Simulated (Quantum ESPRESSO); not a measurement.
# MoS2 (P-3m1) in Quantum ESPRESSO: notebook

The runs below take MoS2 through band structure, with PBE, PBEsol, r2SCAN, LDA.

All numbers are computed with Quantum ESPRESSO 7.5; they aren't measurements. Logs are shortened: lines on timing, memory, paths and dates and some standing lists are left out, and cuts for length are marked.

## Step 1: Starting point

It takes space group P-3m1 (No. 164, trigonal). The conventional cell has a = 3.227 Å, b = 3.227 Å, c = 6.312 Å, α = 90.00°, β = 90.00°, γ = 120.00°. Mo (site symmetry -3m) has 6 S at 2.42 Å as nearest neighbours. S (site symmetry 3m) is surrounded by 3 Mo at 2.42 Å.

Measurements of this composition are mostly on another form, of space group No. 194.

## Step 2: Band structure, PBE, spin-orbit coupling, no magnetisation

Input file pw.in:

```
&CONTROL
  calculation = 'scf'
  prefix = 'pwscf'
  outdir = './tmp'
  pseudo_dir = './pseudo'
  tprnfor = .true.
  tstress = .true.
  disk_io = 'low'
/
&SYSTEM
  ibrav = 0
  nat = 3
  ntyp = 2
  ecutwfc = 80
  nbnd = 40
  occupations = 'smearing'
  smearing = 'fd'
  degauss = 0.00367493
  noncolin = .true.
  lspinorb = .true.
/
&ELECTRONS
  conv_thr = 6d-10
  electron_maxstep = 120
  mixing_beta = 0.5
/
ATOMIC_SPECIES
Mo    95.9500 Mo.upf
S     32.0600 S.upf
CELL_PARAMETERS bohr
   6.0990240984    0.0000000000    0.0000000000
  -3.0495120492    5.2819098074    0.0000000000
   0.0000000000    0.0000000000   11.9288459328
ATOMIC_POSITIONS bohr
Mo     0.0000000000    0.0000000000    5.9644229664
S      3.0495120495    1.7606366023    8.8831811008
S     -0.0000000003    3.5212732051    3.0456648319
K_POINTS automatic
9 9 4 0 0 0
```

Input file pp_density.in:

```
&INPUTPP
  prefix = 'pwscf'
  outdir = './tmp'
  filplot = 'density.dat'
  plot_num = 0
/
&PLOT
  nfile = 1
  filepp(1) = 'density.dat'
  iflag = 3
  output_format = 6
  fileout = 'density.cube'
/
```

Input file pp_potential.in:

```
&INPUTPP
  prefix = 'pwscf'
  outdir = './tmp'
  filplot = 'potential.dat'
  plot_num = 11
/
&PLOT
  nfile = 1
  filepp(1) = 'potential.dat'
  iflag = 3
  output_format = 6
  fileout = 'potential.cube'
/
```

Input file bands.in:

```
&CONTROL
  calculation = 'bands'
  prefix = 'pwscf'
  outdir = './tmp'
  pseudo_dir = './pseudo'
  disk_io = 'low'
  verbosity = 'high'
/
&SYSTEM
  ibrav = 0
  nat = 3
  ntyp = 2
  ecutwfc = 80
  nbnd = 40
  occupations = 'smearing'
  smearing = 'fd'
  degauss = 0.00367493
  noncolin = .true.
  lspinorb = .true.
/
&ELECTRONS
  conv_thr = 1d-08
  electron_maxstep = 120
  mixing_beta = 0.5
  diago_full_acc = .true.
/
ATOMIC_SPECIES
Mo    95.9500 Mo.upf
S     32.0600 S.upf
CELL_PARAMETERS bohr
   6.0990240984    0.0000000000    0.0000000000
  -3.0495120492    5.2819098074    0.0000000000
   0.0000000000    0.0000000000   11.9288459328
ATOMIC_POSITIONS bohr
Mo     0.0000000000    0.0000000000    5.9644229664
S      3.0495120495    1.7606366023    8.8831811008
S     -0.0000000003    3.5212732051    3.0456648319
K_POINTS crystal
60
 0.0000000000  0.0000000000  0.0000000000 1
 0.0625000000  0.0000000000  0.0000000000 1
 0.1250000000  0.0000000000  0.0000000000 1
 0.1875000000  0.0000000000  0.0000000000 1
 0.2500000000  0.0000000000  0.0000000000 1
 0.3125000000  0.0000000000  0.0000000000 1
 0.3750000000  0.0000000000  0.0000000000 1
 0.4375000000  0.0000000000  0.0000000000 1
 0.5000000000  0.0000000000  0.0000000000 1
 0.4583333333  0.0833333333  0.0000000000 1
 0.4166666667  0.1666666667  0.0000000000 1
 0.3750000000  0.2500000000  0.0000000000 1
 0.3333333333  0.3333333333  0.0000000000 1
 0.3000000000  0.3000000000  0.0000000000 1
 0.2666666667  0.2666666667  0.0000000000 1
 0.2333333333  0.2333333333  0.0000000000 1
 0.2000000000  0.2000000000  0.0000000000 1
 0.1666666667  0.1666666667  0.0000000000 1
 0.1333333333  0.1333333333  0.0000000000 1
 0.1000000000  0.1000000000  0.0000000000 1
 0.0666666667  0.0666666667  0.0000000000 1
 0.0333333333  0.0333333333  0.0000000000 1
 0.0000000000  0.0000000000  0.0000000000 1
 0.0000000000  0.0000000000  0.1666666667 1
 0.0000000000  0.0000000000  0.3333333333 1
 0.0000000000  0.0000000000  0.5000000000 1
 0.0555555556  0.0000000000  0.5000000000 1
 0.1111111111  0.0000000000  0.5000000000 1
 0.1666666667  0.0000000000  0.5000000000 1
 0.2222222222  0.0000000000  0.5000000000 1
 0.2777777778  0.0000000000  0.5000000000 1
 0.3333333333  0.0000000000  0.5000000000 1
 0.3888888889  0.0000000000  0.5000000000 1
 0.4444444444  0.0000000000  0.5000000000 1
 0.5000000000  0.0000000000  0.5000000000 1
 0.4666666667  0.0666666667  0.5000000000 1
 0.4333333333  0.1333333333  0.5000000000 1
 0.4000000000  0.2000000000  0.5000000000 1
 0.3666666667  0.2666666667  0.5000000000 1
 0.3333333333  0.3333333333  0.5000000000 1
 0.3030303030  0.3030303030  0.5000000000 1
 0.2727272727  0.2727272727  0.5000000000 1
 0.2424242424  0.2424242424  0.5000000000 1
 0.2121212121  0.2121212121  0.5000000000 1
 0.1818181818  0.1818181818  0.5000000000 1
 0.1515151515  0.1515151515  0.5000000000 1
 0.1212121212  0.1212121212  0.5000000000 1
 0.0909090909  0.0909090909  0.5000000000 1
 0.0606060606  0.0606060606  0.5000000000 1
 0.0303030303  0.0303030303  0.5000000000 1
 0.0000000000  0.0000000000  0.5000000000 1
 0.5000000000  0.0000000000  0.5000000000 1
 0.5000000000  0.0000000000  0.3333333333 1
 0.5000000000  0.0000000000  0.1666666667 1
 0.5000000000  0.0000000000  0.0000000000 1
 0.3333333333  0.3333333333  0.0000000000 1
 0.3333333333  0.3333333333  0.1250000000 1
 0.3333333333  0.3333333333  0.2500000000 1
 0.3333333333  0.3333333333  0.3750000000 1
 0.3333333333  0.3333333333  0.5000000000 1
```

Potentials or basis: PseudoDojo 0.4 FR PBE standard.

Command:

```bash
> OMP_NUM_THREADS=1 pw.x -in pw.in > pw.out
> OMP_NUM_THREADS=1 pp.x -in pp_density.in > pp_density.out
> OMP_NUM_THREADS=1 pp.x -in pp_potential.in > pp_potential.out
> OMP_NUM_THREADS=1 pw.x -in bands.in > bands.out
```

pw.out:

```text
This program is part of the open-source Quantum ESPRESSO suite
     for quantum simulation of materials; please cite
         "P. Giannozzi et al., J. Phys.:Condens. Matter 21 395502 (2009);
         "P. Giannozzi et al., J. Phys.:Condens. Matter 29 465901 (2017);
         "P. Giannozzi et al., J. Chem. Phys. 152 154105 (2020);
     in publications or presentations arising from this work. More details at

     Message from routine setup:
     using ibrav=0 with symmetry is DISCOURAGED, use correct ibrav instead

     G-vector sticks info
     --------------------
     sticks:   dense  smooth     PW     G-vecs:    dense   smooth      PW
     Sum         823     823    241                37189    37189    5917

     Using Slab Decomposition

     bravais-lattice index     =            0
     lattice parameter (alat)  =       6.0990  a.u.
     unit-cell volume          =     384.2818 (a.u.)^3
     number of atoms/cell      =            3
     number of atomic types    =            2
     number of electrons       =        26.00
     number of Kohn-Sham states=           40
     kinetic-energy cutoff     =      80.0000  Ry
     charge density cutoff     =     320.0000  Ry
     scf convergence threshold =      6.0E-10
     mixing beta               =       0.5000
     number of iterations used =            8  plain     mixing
     Exchange-correlation= PBE
                           (   1   4   3   4   0   0   0)
     Non magnetic calculation with spin-orbit

     celldm(1)=   6.099024  celldm(2)=   0.000000  celldm(3)=   0.000000
     celldm(4)=   0.000000  celldm(5)=   0.000000  celldm(6)=   0.000000

     crystal axes: (cart. coord. in units of alat)
               a(1) = (   1.000000   0.000000   0.000000 )
               a(2) = (  -0.500000   0.866025   0.000000 )
               a(3) = (   0.000000   0.000000   1.955861 )

     reciprocal axes: (cart. coord. in units 2 pi/alat)
               b(1) = (  1.000000  0.577350 -0.000000 )
               b(2) = (  0.000000  1.154701  0.000000 )
               b(3) = (  0.000000 -0.000000  0.511284 )

     PseudoPot. # 1 for Mo read from file:
     Mo.upf
     Pseudo is Norm-conserving + core correction, Zval = 14.0
     Generated using ONCVPSP code by D. R. Hamann
     Using radial grid of 1640 points, 10 beta functions with:
                l(1) =   0
                l(2) =   0
                l(3) =   1
                l(4) =   1
                l(5) =   1
                l(6) =   1
                l(7) =   2
                l(8) =   2
                l(9) =   2
               l(10) =   2

     PseudoPot. # 2 for S  read from file:
     S.upf
     Pseudo is Norm-conserving + core correction, Zval =  6.0
     Generated using ONCVPSP code by D. R. Hamann
     Using radial grid of 1146 points, 10 beta functions with:
                l(1) =   0
                l(2) =   0
                l(3) =   1
                l(4) =   1
                l(5) =   1
                l(6) =   1
                l(7) =   2
                l(8) =   2
                l(9) =   2
               l(10) =   2

     atomic species   valence    mass     pseudopotential
     Mo               14.00    95.95000     Mo( 1.00)
     S                 6.00    32.06000     S ( 1.00)

     12 Sym. Ops., with inversion, found

   Cartesian axes

     site n.     atom                  positions (alat units)
         1        Mo     tau(   1) = (   0.0000000   0.0000000   0.9779307  )
         2        S      tau(   2) = (   0.5000000   0.2886751   1.4564922  )
         3        S      tau(   3) = (  -0.0000000   0.5773503   0.4993692  )

     number of k points=    43  Fermi-Dirac smearing, width (Ry)=  0.0037
                       cart. coord. in units 2pi/alat
        k(    1) = (   0.0000000   0.0000000   0.0000000), wk =   0.0030864
        k(    2) = (   0.0000000   0.0000000   0.1278209), wk =   0.0061728
        k(    3) = (   0.0000000   0.0000000  -0.2556418), wk =   0.0030864
        k(    4) = (   0.0000000   0.1283001   0.0000000), wk =   0.0185185
        k(    5) = (   0.0000000   0.1283001   0.1278209), wk =   0.0185185
        k(    6) = (   0.0000000   0.1283001  -0.2556418), wk =   0.0185185
[... 35 lines left out ...]
        k(   42) = (  -0.1111111   0.4490502  -0.1278209), wk =   0.0370370
        k(   43) = (  -0.2222222   0.5132002  -0.1278209), wk =   0.0370370

     Dense  grid:    37189 G-vectors     FFT dimensions: (  36,  36,  72)

     Initial potential from superposition of free atoms

     starting charge      25.9985, renormalised to      26.0000
     Starting wfcs are   36 randomized atomic wfcs +    4 random wfcs

     Self-consistent Calculation

     iteration #  1     ecut=    80.00 Ry     beta= 0.50
     Davidson diagonalization with overlap
     ethr =  1.00E-02,  avg # of iterations =  4.9

     total energy              =    -184.58304677 Ry
     estimated scf accuracy    <       0.54211816 Ry

     iteration #  2     ecut=    80.00 Ry     beta= 0.50
     Davidson diagonalization with overlap
     ethr =  2.09E-03,  avg # of iterations =  2.0
[... 50 lines left out ...]
     total energy              =    -184.82673161 Ry
     estimated scf accuracy    <       0.00000003 Ry

     iteration # 10     ecut=    80.00 Ry     beta= 0.50
     Davidson diagonalization with overlap
     ethr =  1.02E-10,  avg # of iterations =  1.1

     End of self-consistent calculation

          k = 0.0000 0.0000 0.0000 (  4623 PWs)   bands (ev):

   -51.5520 -51.5520 -27.2876 -27.2876 -24.8030 -24.8030 -24.7720 -24.7720
    -4.6236  -4.6236  -3.1831  -3.1831   3.5549   3.5549   6.1626   6.1626
     6.1925   6.1925   8.3743   8.3743   9.1214   9.1214   9.2689   9.2689
     9.3027   9.3027   9.8440   9.8440   9.9329   9.9329  13.3880  13.3880
    13.4096  13.4096  16.2702  16.2702  16.4292  16.4292  20.3893  20.3898

          k = 0.0000 0.0000 0.1278 (  4648 PWs)   bands (ev):
[... 305 lines left out ...]
   -51.5216 -51.5216 -27.3878 -27.3878 -25.0059 -25.0059 -24.7936 -24.7936
    -3.1179  -3.1179  -2.3962  -2.3962   3.5280   3.5280   4.7873   4.7873
     5.8005   5.8005   6.1082   6.1082   7.5056   7.5056   8.3074   8.3074
     8.4981   8.4981  11.1221  11.1221  11.9414  11.9414  13.6280  13.6280
    13.9342  13.9342  15.4962  15.4962  16.4105  16.4105  18.1849  18.1850

          k =-0.1111 0.3208-0.1278 (  4645 PWs)   bands (ev):

   -51.5320 -51.5320 -27.3518 -27.3518 -24.9265 -24.9265 -24.8009 -24.8009
    -3.4785  -3.4785  -2.9825  -2.9825   4.5191   4.5191   5.3406   5.3406
     5.5736   5.5736   6.4148   6.4148   7.3019   7.3019   8.2129   8.2129
     9.2140   9.2140  10.6909  10.6909  11.4800  11.4800  12.5958  12.5958
    13.5412  13.5412  17.2665  17.2665  17.9675  17.9675  19.0629  19.0629

          k =-0.1111 0.4491-0.1278 (  4643 PWs)   bands (ev):

   -51.5232 -51.5232 -27.3813 -27.3813 -24.9883 -24.9883 -24.8016 -24.8016
    -3.1041  -3.1041  -2.5901  -2.5901   4.0504   4.0504   4.6377   4.6377
     5.9253   5.9253   6.1485   6.1485   7.2555   7.2555   7.6336   7.6336
     9.2029   9.2029  10.9937  10.9937  11.7820  11.7820  12.8364  12.8364
    13.9580  13.9580  16.3356  16.3356  17.2181  17.2181  18.8170  18.8170

          k =-0.2222 0.5132-0.1278 (  4637 PWs)   bands (ev):

   -51.5186 -51.5186 -27.3954 -27.3954 -25.0093 -25.0093 -24.8163 -24.8163
    -2.7966  -2.7966  -2.4722  -2.4722   4.1267   4.1267   4.7053   4.7053
     5.7269   5.7269   6.1305   6.1305   6.3306   6.3306   7.1370   7.1370
     9.9545   9.9545  10.9701  10.9701  11.5176  11.5176  12.7522  12.7522
    14.0959  14.0959  16.9122  16.9122  17.8228  17.8228  18.1969  18.1969

     the Fermi energy is    10.2102 ev

!    total energy              =    -184.82673161 Ry
     estimated scf accuracy    <          2.6E-10 Ry
     smearing contrib. (-TS)   =      -0.00065171 Ry
     internal energy E=F+TS    =    -184.82607991 Ry

     The total energy is F=E-TS. E is the sum of the following terms:
     one-electron contribution =     -95.17715760 Ry
     hartree contribution      =      57.83256348 Ry
     xc contribution           =     -33.31740846 Ry
     ewald contribution        =    -114.16407733 Ry

     convergence has been achieved in  10 iterations

     Forces acting on atoms (cartesian axes, Ry/au):

     atom    1 type  1   force =     0.00000000    0.00000000    0.00000000
     atom    2 type  2   force =     0.00000000    0.00000000    0.01167035
     atom    3 type  2   force =     0.00000000    0.00000000   -0.01167035

     Total force =     0.016504     Total SCF correction =     0.000008

     Computing stress (Cartesian axis) and pressure

          total   stress  (Ry/bohr**3)                   (kbar)     P=       12.54
   0.00002044  -0.00000000   0.00000000            3.01       -0.00        0.00
   0.00000000   0.00002044   0.00000000            0.00        3.01        0.00
   0.00000000   0.00000000   0.00021493            0.00        0.00       31.62

=------------------------------------------------------------------------------=
   JOB DONE.
=------------------------------------------------------------------------------=
```

It took 12 min on 1 thread of Arm Neoverse V1, shared host; peak memory 0.41 GiB.

What came out:

| Item | Value |
| --- | --- |
| Free energy | -2514.6958 eV |
| Pressure | 1.3 GPa |
| Largest force | 0.300 eV/Å |
| Band gap on the k mesh | none (metal or under the smearing width) |

Forces on the atoms (eV/Å):
```
Mo   0.000  0.000  0.000
S    0.000  0.000  0.300
S    0.000  0.000 -0.300
```

Levels at the corners of the path, in eV from the Fermi level:
| point | band 22 | band 23 | band 24 | band 25 | band 26 | band 27 | band 28 | band 29 | band 30 | band 31 |
| --- | --- | --- | --- | --- | --- | --- | --- | --- | --- | --- |
| Γ | -1.09 | -0.94 | -0.94 | -0.91 | -0.91 | -0.37 | -0.37 | -0.28 | -0.28 | 3.18 |
| M | -3.18 | -1.77 | -1.77 | -1.72 | -1.72 | 0.93 | 0.93 | 1.72 | 1.72 | 3.62 |
| K | -3.86 | -3.43 | -3.43 | 0.62 | 0.62 | 0.77 | 0.77 | 0.88 | 0.88 | 2.87 |
| Γ | -1.09 | -0.94 | -0.94 | -0.91 | -0.91 | -0.37 | -0.37 | -0.28 | -0.28 | 3.18 |
| A | -0.96 | -0.95 | -0.95 | -0.43 | -0.43 | -0.35 | -0.35 | -0.06 | -0.06 | 3.33 |
| L | -2.41 | -2.09 | -2.09 | -1.62 | -1.62 | 0.93 | 0.93 | 1.73 | 1.73 | 3.30 |
| H | -3.81 | -3.77 | -3.77 | 0.33 | 0.33 | 0.41 | 0.41 | 0.65 | 0.65 | 3.61 |
| A | -0.96 | -0.95 | -0.95 | -0.43 | -0.43 | -0.35 | -0.35 | -0.06 | -0.06 | 3.33 |
| L | -2.41 | -2.09 | -2.09 | -1.62 | -1.62 | 0.93 | 0.93 | 1.73 | 1.73 | 3.30 |
| M | -3.18 | -1.77 | -1.77 | -1.72 | -1.72 | 0.93 | 0.93 | 1.72 | 1.72 | 3.62 |
| K | -3.86 | -3.43 | -3.43 | 0.62 | 0.62 | 0.77 | 0.77 | 0.88 | 0.88 | 2.87 |
| H | -3.81 | -3.77 | -3.77 | 0.33 | 0.33 | 0.41 | 0.41 | 0.65 | 0.65 | 3.61 |

Caveat: this functional lacks dispersion, which binds the layers, so the pressure and a relaxed spacing across them are unreliable.

(Part 1 of 4 ends here.)
